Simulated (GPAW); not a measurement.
## CuO in GPAW: the effect of strain hydrostatic

CuO:

```xyz
4
Lattice="1.8715 -2.0243 0.0000 1.8715 2.0243 0.0000 0.0000 0.0000 4.8466" Properties=species:S:1:pos:R:3 pbc="T T T"
Cu    0.9358   -1.0122    0.0000
Cu    0.9358    1.0122    2.4233
O     1.8715    0.0000    1.2116
O     1.8715    0.0000    3.6349
```

Measurements of this composition are mostly on another form, of space group No. 15.

Alike in all runs:

- Program: GPAW 26.7.0
- Task: single point
- Functional: PBE
- Potentials or basis: GPAW PAW data sets (gpaw-data 1.2.1)
- Cutoff: 800 eV
- Basis: pw
- k mesh: 9 × 9 × 5
- Occupations: fermi-dirac, width 0.05 eV
- Spin: no spin polarisation
- Maxiter: 150

```csv
strain hydrostatic,pressure (GPa)
-0.06,51.5
-0.04,30.9
-0.02,15.2
-0.01,8.9
0,3.4
0.01,-1.3
0.02,-5.3
0.04,?
0.06,-16.3
```

Question: What does the run with strain hydrostatic 0.04 give?

Answer: Pressure -11.7 GPa.

Worked out: A parabola through the other rows of the pressure, of slope -240 GPa per unit of strain hydrostatic there, gives -12.6 GPa, against the run's -11.7.

Caveats: with this Cu data set, volumes or pressures lay over 1.5 % or 2 GPa off other programs in two to four cells of ten; the density grid can change from cell to cell, which puts small steps into energies and stress; the run has no spin polarisation.

Run times: 9 timed runs behind this (PBE single point; inputs of 4 atoms) took 2.5 to 3.8 min of wall time each (median 2.8 min), on one thread of Arm Neoverse V2. The hosts were shared, so the times are rough.
